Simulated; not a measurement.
MgSe: ab initio molecular dynamics

The calculation used DFT PBEsol, scalar-relativistic, plane waves, PAW. Settings: plane waves to 420 eV, k-mesh 2×2×2 (shifted by 0.5, 0.5, 0.5 steps), Fermi–Dirac smearing 0.1 eV. The mesh is coarse. No spin polarisation.

16 atoms, starting at 1.04 times the perfect crystal's volume (space group P6_3mc, not the usual structure, the cell as given, not relaxed at this level); Langevin thermostat at 1200 K (friction 0.02 fs⁻¹), fixed cell; 17 steps of 6 fs. The run is short and not equilibrated. The time step is on the long side.

First frame:

```
Mg Se
1.0
     4.27702    0.00000   -6.90642
     4.27702    0.00000    6.90642
    -4.27702   -7.40801    0.00000
Mg Se
8 8
Direct
  0.91751 0.41582 0.33333
  0.41751 0.91582 0.33333
  0.91751 0.41582 0.83333
  0.41751 0.91582 0.83333
  0.33418 0.33249 0.16667
  0.83418 0.83249 0.16667
  0.33418 0.33249 0.66667
  0.83418 0.83249 0.66667
  0.72832 0.60501 0.33333
  0.22832 0.10501 0.33333
  0.72832 0.60501 0.83333
  0.22832 0.10501 0.83333
  0.64499 0.02168 0.16667
  0.14499 0.52168 0.16667
  0.64499 0.02168 0.66667
  0.14499 0.52168 0.66667
```

- Mean temperature over the second half: 1176 K
- Mean pressure over the second half (kinetic part included): -0.4 GPa
- Mean potential energy above the perfect crystal (as given, at volume ratio 1; besides heat the difference comes from the volume, 4 % larger; its own run had another smearing, without effect beside its gap): 123 meV/atom
- Mean-square drift of Mg from first to last step (mean shift of all atoms removed): 0.08 Å²
- Mean-square drift of Se from first to last step (mean shift of all atoms removed): 0.06 Å²

Pair distribution functions g(r), second half of the run, up to half the cell's height:

| r (Å) | Mg-Se |
| --- | --- |
| 2.15 | 0.0 |
| 2.25 | 0.4 |
| 2.35 | 1.2 |
| 2.45 | 5.4 |
| 2.55 | 5.9 |
| 2.65 | 5.8 |
| 2.75 | 3.6 |
| 2.85 | 2.3 |
| 2.95 | 0.9 |
| 3.05 | 0.1 |
| 3.15 | 0.0 |

Along the run (potential energy from its first value; pressure with the kinetic part):

```tsv
t (fs)	T (K)	ΔE_pot (meV/atom)	P (GPa)
0.0	1125	0.0	-1.4
6.0	922	6.3	-1.4
12.0	976	22.8	-1.1
18.0	917	46.6	-0.9
24.0	949	73.8	-0.5
30.0	832	96.7	-0.3
36.0	730	111.6	-0.3
42.0	719	117.5	-0.3
48.0	865	120.1	-0.3
54.0	734	129.8	-0.3
60.0	822	133.7	-0.3
66.0	1313	120.2	-0.3
72.0	1393	104.0	-0.6
78.0	1351	96.0	-0.8
84.0	1374	97.6	-0.7
90.0	1182	107.5	-0.5
96.0	1154	122.2	-0.3
102.0	1263	132.4	-0.1
```

Cost: 1 run of about 14 core-minutes (earlier runs that led there not counted), on Arm Neoverse N1 (shared hosts).